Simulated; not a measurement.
Input and command of a plane-wave DFT calculation:

```yaml
crystal:
  lattice:
    - [3.6971220907, 0.0, 0.0]
    - [-1.8485610453, 3.2018016514, 0.0]
    - [0.0, 0.0, 9.0560626389]
  atoms:
    - { symbol: Zr, position: [0.0, 0.0, 0.0] }
    - { symbol: S, position: [0.0, 0.0, 0.5] }
    - { symbol: Zr, position: [0.3333333333, 0.6666666667, 0.3333333333] }
    - { symbol: S, position: [0.6666666667, 0.3333333333, 0.1666666667] }
    - { symbol: Zr, position: [0.6666666667, 0.3333333333, 0.6666666667] }
    - { symbol: S, position: [0.3333333333, 0.6666666667, 0.8333333333] }
basis:
  ecutwfc: 420
kpoints:
  mp_grid: { grid: [21, 21, 8] }
hamiltonian:
  xc: pbe
scf:
  occupations: { method: gaussian, width: 0.1 }
output:
  forces: true
  stress: true
  eigenvalues: true
```

```bash
dft run input.yaml --threads 2 --pin off --max-ram 5120MiB --backend cpu --events-out ev --progress --plain --runs-dir out
```

Processor: Intel(R) Xeon(R) 6975P-C (Granite Rapids), 2 threads, on a host shared with other jobs.

Estimate time, memory and problem size.

About 17 s on 2 threads of Intel(R) Xeon(R) 6975P-C (Granite Rapids), with other jobs on the host, peak memory 1.1 GiB. It solves 33 bands at 351 k points (the mesh reduced by the symmetry that the task leaves, which can be less than the crystal's) with about 2119 plane waves, in 6 SCF iterations.
